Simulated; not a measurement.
**LuAlO₃ — electric field gradients**

The cell is a Materials Project structure (computed, not necessarily an observed phase), atoms as given.

Space group Pnma (No. 62); a = 5.3618, b = 7.3604, c = 5.1200 Å.

| site | Wyckoff | site symmetry | x | y | z |
| --- | --- | --- | --- | --- | --- |
| Lu | 4c | .m. | 0.9364 | 0.7500 | 0.0171 |
| Al | 4b | -1 | 0.5000 | 0.0000 | 0.0000 |
| O9 | 4c | .m. | 0.4672 | 0.2500 | 0.1021 |
| O10 | 8d | 1 | 0.2004 | 0.5529 | 0.1988 |

One atom of each set is listed.

Method: Kohn–Sham DFT, PBE, plane waves and PAW, scalar-relativistic, 420 eV cutoff, Γ-centred 4×3×5 k-points, Fermi–Dirac smearing 0.02 eV.

C_Q = eQV_zz/h, which is 24.18 MHz for Q = 1 b and V_zz = 10²¹ V/m²; η = (V_xx − V_yy)/V_zz.

¹⁷⁶Lu: I = 7, Q = 4970 mb; Al-27: I = 5/2, Q = 146.6 mb; ¹⁷O: I = 5/2, Q = -25.58 mb. Q values from Pyykkö, Mol. Phys. 116, 1328 (2018).

(1) What field gradients does the calculation give at each kind of site?

Answers

(1) 

| site | atoms | first shell | V_zz (10²¹ V/m²) | η | C_Q (MHz) |
| --- | --- | --- | --- | --- | --- |
| Lu | 4 | 8 O at 2.19–2.59 Å | -16.96 | 0.26 | -2038 |
| Al | 4 | 6 O at 1.92–1.94 Å | 0.44 | 0.80 | 1.58 |
| O9 | 4 | 2 Al at 1.92 Å, 2 Lu at 2.19–2.25 Å; also 2 Lu at 3.04–3.26 Å | 3.22 | 0.52 | -1.99 |
| O10 | 8 | 2 Al at 1.92–1.94 Å, 2 Lu at 2.23–2.41 Å; also 1 Lu at 2.59 Å | 2.98 | 0.92 | -1.85 |

Without spin–orbit coupling the gradients at and beside Lu can be off by some per cent, at some sites by more.

Hardware: 1 thread of Intel Xeon Platinum 8259CL CPU @ 2.50GHz (Skylake/Cascade Lake) (x86_64; 4 cores open to the job, memory cap 2.5 GiB, no GPU), a shared host with a load of 0.7 a core. Wall time 52 s, CPU time 52 s, peak memory 0.77 GiB.
